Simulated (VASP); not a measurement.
# BaO: how does this run end? (MP2 pressure from two volumes)

BaO, Fm-3m (no. 225), 2 atoms in the cell. HF, MP2 total energies; PAW potentials Ba_sv_GW, O_GW (PBE set).

INCAR.step1:
```
ISMEAR = 0 ; SIGMA = 0.01
EDIFF = 1E-7 ; PREC = Accurate
LASPH = True ; LREAL = False
LCHARG = False ; ENCUT = 350
GGA = PE ; LWAVE = True
ALGO = Normal
```

INCAR.step2:
```
ISMEAR = 0 ; SIGMA = 0.01
EDIFF = 1E-6 ; PREC = Accurate
LASPH = True ; LREAL = False
LCHARG = False ; ENCUT = 350
GGA = PE ; LHFCALC = True
AEXX = 1.0 ; ALDAC = 0.0
AGGAC = 0.0 ; HFRCUT = -1
PRECFOCK = Fast ; ALGO = All
LWAVE = False ; KPAR = 4
```

INCAR.step3:
```
ISMEAR = 0 ; SIGMA = 0.01
EDIFF = 1E-6 ; PREC = Accurate
LASPH = True ; LREAL = False
LCHARG = False ; ENCUT = 350
GGA = PE ; LWAVE = True
ALGO = Normal
```

INCAR.step4, as INCAR.step3 but for:
```
- EDIFF = 1E-6
- ALGO = Normal
+ EDIFF = 1E-7
+ LHFCALC = True
+ AEXX = 0.25
+ HFRCUT = -1
+ PRECFOCK = Fast
+ ALGO = All
```

INCAR.step5, as INCAR.step4 but for:
```
- EDIFF = 1E-7
- ALGO = All
+ EDIFF = 1E-8
+ ALGO = Exact
+ NELM = 1
+ NBANDS = 610
```

INCAR.step6:
```
ISMEAR = 0 ; SIGMA = 0.01
EDIFF = 1E-8 ; PREC = Accurate
LASPH = True ; LREAL = False
LCHARG = False ; ENCUT = 350
ALGO = MP2 ; LMAXFOCKAE = 4
GGA = PE ; LHFCALC = True
AEXX = 1.0 ; ALDAC = 0.0
AGGAC = 0.0 ; PRECFOCK = Fast
NBANDS = 612 ; LWAVE = False
```

INCAR.step11:
```
ISMEAR = 0 ; SIGMA = 0.01
EDIFF = 1E-8 ; PREC = Accurate
LASPH = True ; LREAL = False
LCHARG = False ; ENCUT = 350
GGA = PE ; LHFCALC = True
AEXX = 0.25 ; HFRCUT = -1
PRECFOCK = Fast ; ALGO = Exact
NELM = 1 ; NBANDS = 636
LWAVE = True
```

INCAR.step12:
```
ISMEAR = 0 ; SIGMA = 0.01
EDIFF = 1E-8 ; PREC = Accurate
LASPH = True ; LREAL = False
LCHARG = False ; ENCUT = 350
ALGO = MP2 ; LMAXFOCKAE = 4
GGA = PE ; LHFCALC = True
AEXX = 1.0 ; ALDAC = 0.0
AGGAC = 0.0 ; PRECFOCK = Fast
NBANDS = 636 ; LWAVE = False
```

KPOINTS.step1:
```
Automatic mesh
0
Gamma
  4 4 4
  0 0 0
```

KPOINTS.step3:
```
Automatic mesh
0
Gamma
  2 2 2
  0 0 0
```

POSCAR.step1:
```
BaO
1.0
    0.0000000000      2.7222203229      2.7222203229
    2.7222203229      0.0000000000      2.7222203229
    2.7222203229      2.7222203229      0.0000000000
Ba O
1 1
Direct
    0.0000000000      0.0000000000      0.0000000000
    0.5000000000      0.5000000000      0.5000000000
```

POSCAR.step7:
```
BaO
1.0
    0.0000000000      2.7772294936      2.7772294936
    2.7772294936      0.0000000000      2.7772294936
    2.7772294936      2.7772294936      0.0000000000
Ba O
1 1
Direct
    0.0000000000      0.0000000000      0.0000000000
    0.5000000000      0.5000000000      0.5000000000
```

Commands (each step's output is kept before the next begins):
```
cat potpaw_PBE.64/Ba_sv_GW/POTCAR potpaw_PBE.64/O_GW/POTCAR > POTCAR
cp INCAR.step1 INCAR
cp KPOINTS.step1 KPOINTS
cp POSCAR.step1 POSCAR
mpirun -np 4 vasp_std > vasp.out
cp INCAR.step2 INCAR
mpirun -np 4 vasp_std > vasp.out
rm WAVECAR CHG
cp INCAR.step3 INCAR
cp KPOINTS.step3 KPOINTS
mpirun -np 4 vasp_std > vasp.out
cp INCAR.step4 INCAR
mpirun -np 4 vasp_std > vasp.out
cp INCAR.step5 INCAR
mpirun -np 4 vasp_std > vasp.out
cp INCAR.step6 INCAR
mpirun -np 4 vasp_std > vasp.out
rm WAVECAR CHG
cp INCAR.step1 INCAR
cp KPOINTS.step1 KPOINTS
cp POSCAR.step7 POSCAR
mpirun -np 4 vasp_std > vasp.out
cp INCAR.step2 INCAR
mpirun -np 4 vasp_std > vasp.out
rm WAVECAR CHG
cp INCAR.step3 INCAR
cp KPOINTS.step3 KPOINTS
mpirun -np 4 vasp_std > vasp.out
cp INCAR.step4 INCAR
mpirun -np 4 vasp_std > vasp.out
cp INCAR.step11 INCAR
mpirun -np 4 vasp_std > vasp.out
cp INCAR.step12 INCAR
mpirun -np 4 vasp_std > vasp.out
```

## Answer

The run ends normally, but its results are wrong: MP2 pressure 3.29 in place of 1.52 GPa.

Cause: hybrid orbitals in place of Hartree-Fock.

Changes that mend it:
```
(steps 4 and 5 and 10 and 11)
- AEXX = 0.25
+ AEXX = 1.0
+ ALDAC = 0.0
+ AGGAC = 0.0
```

The working inputs serve as the yardstick here. Their own meshes and cutoffs needn't be converged.

Timing: 3 timed runs behind this (inputs of 2 atoms) took 12 min to 3 h of wall time each, on 4 MPI ranks of Intel Xeon Platinum 8488C (Sapphire Rapids). Among them: HF relaxation, 3 h. The hosts were shared, so the times are rough.
